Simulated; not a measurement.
Structure: an 8-atom cell of WO3 started from a crystallographic database, at its r2SCAN minimum. It is tetragonal, P4/nmm (No. 129); a = 5.300 Å, c = 3.969 Å in the conventional setting, 13.94 Å³ an atom. W is surrounded by 6 O at 1.74–2.23 Å; O is surrounded by 2 W at 1.89 Å; O is surrounded by 2 W at 1.74–2.23 Å.

The questions ask for values computed with a plane-wave code on this geometry. Calculated for a static, non-magnetic cell.

Given (6×6×6 mesh): The PBE gap is indirect, 0.64 eV (Z to Γ), below the direct gap of 0.65 eV at Γ. Least and direct gap differ so little that the kind isn't settled. A second conduction valley, at Z, lies only 9 meV higher, so their order isn't settled.

Question: What does r2SCAN give for the gap (6×6×6 mesh)?

Answer: With r2SCAN the valence top lies at Z and the conduction bottom at Γ, 0.937 eV higher; the smallest vertical gap, at Γ, is 0.944 eV. Least and direct gap differ so little that the kind isn't settled. A second conduction valley, at Z, lies only 7 meV higher, so their order isn't settled. The gap differs by +0.30 eV from PBE's.

Question: What does HSE06 give for the gap (4×4×4 mesh)?

Answer: The HSE06 gap is indirect, 1.74 eV (Z to Γ), below the direct gap of 1.75 eV at Γ. Least and direct gap differ so little that the kind isn't settled. A second conduction valley, at Z, lies only 12 meV higher, so their order isn't settled. The gap differs by +1.10 eV from PBE's.

Question: What are ε∞ and the Born charges with r2SCAN?

Answer: ε∞: 6.61 along x and y, 4.23 along z. Born charges, averaged over directions: W +9.73, O -3.70 to -2.34 e. The program notes that the ground state's band table doesn't vouch for all the bands that the response reads.

Spin-orbit coupling is left out, which matters wherever the heavy atoms make up the band edges.

The meshes of the hybrids are coarse, so their gaps aren't converged to the digits shown.

Timing: 6 timed runs behind this (inputs of 8 atoms) took 6.2 s to 2.3 min of wall time each (median 23 s), on 2 threads of AMD EPYC 7R13 (Zen 3), plus one NVIDIA H100 GPU for 2 of the runs. Of these: PBE band structure, 6.2 s on 2 threads; r2SCAN single point, 8.1 s on 2 threads; PBE relaxation, 18 s on 2 threads; r2SCAN relaxation, 28 s on 2 threads; HSE06 single point, 2.2 min on one NVIDIA H100 GPU, with 2 threads. The times give a sense of scale, and aren't a controlled comparison. The hosts were shared, and the program was a development build.
